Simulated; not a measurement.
# A vibration from a frozen displacement in MgTl

Computed with DFT PBEsol, scalar-relativistic, plane waves, PAW. The runs took a 420 eV cutoff, a Γ-centred 14×14×14 mesh and Gaussian smearing (0.15 eV). Spin–orbit coupling is left out, which matters for the heavy elements here. No spin polarisation. Energies are free energies at this smearing, counted from the undisturbed cell; pressure is positive in compression.

The undisturbed cell (as given, not relaxed at this level; it stands at -0.6 GPa, and it needn't be the usual structure):

```
CELL_PARAMETERS angstrom
3.63500 0.00000 0.00000
0.00000 3.63500 0.00000
0.00000 0.00000 3.63500
ATOMIC_POSITIONS crystal
Mg 0.00000 0.00000 0.00000
Tl 0.50000 0.50000 0.50000
```

Every Tl atom is moved by x along the Cartesian unit vector (-0.577, -0.577, -0.577); the cell and all other atoms stay fixed. The cell's volume is 48.03 Å³; the moved atoms weigh 204.380 u together and the others 24.305 u.

```
  x (Å)  ΔE (meV/cell) total force on the moved atoms along the move (eV/Å) pressure (GPa)
-0.1000           8.58                                                0.1732         -0.5319
-0.0500           2.13                                                0.0854         -0.6023
 0.0000           0.00                                                0.0000         -0.6256
 0.0750           4.81                                               -0.1289         -0.5730
```

Task: What frequency belongs to this motion?

Result: The force constant is k = −dF/dx = 1.712 eV/Å², from the parabola through x = -0.0500, 0 and 0.0750. In every cell the moved atoms swing against the rest, so the mass is μ = m₁m₂/(m₁ + m₂) = 21.722 u, and ν̃ = 521.5 cm⁻¹ × √(|k|/μ) = 146 cm⁻¹. To first order in x, and within 1 %, the force on every atom lies along the move and, within each of the two groups, in proportion to the atom's mass, so this is itself a mode at the zone centre of this cell.

Task: How far does the harmonic law reach?

Result: At x = -0.100 Å, kx²/2 = 8.56 meV against the computed 8.58 meV (+0.3 %): the well is still close to harmonic there.

In a metal these slopes depend on the k mesh and the smearing.

Run times: 4 of the runs behind this (PBEsol single point; inputs of 2 atoms) took 4.9 to 22 s of wall time each, on one thread of Arm Neoverse V1 (where recorded). Launch command of the longest: `dft run input.yaml --threads 1 --pin off --max-ram 1228MiB --backend cpu --events-out ev --progress --plain --runs-dir out`. Some hosts were shared, so the times are rough. The program was a development build.
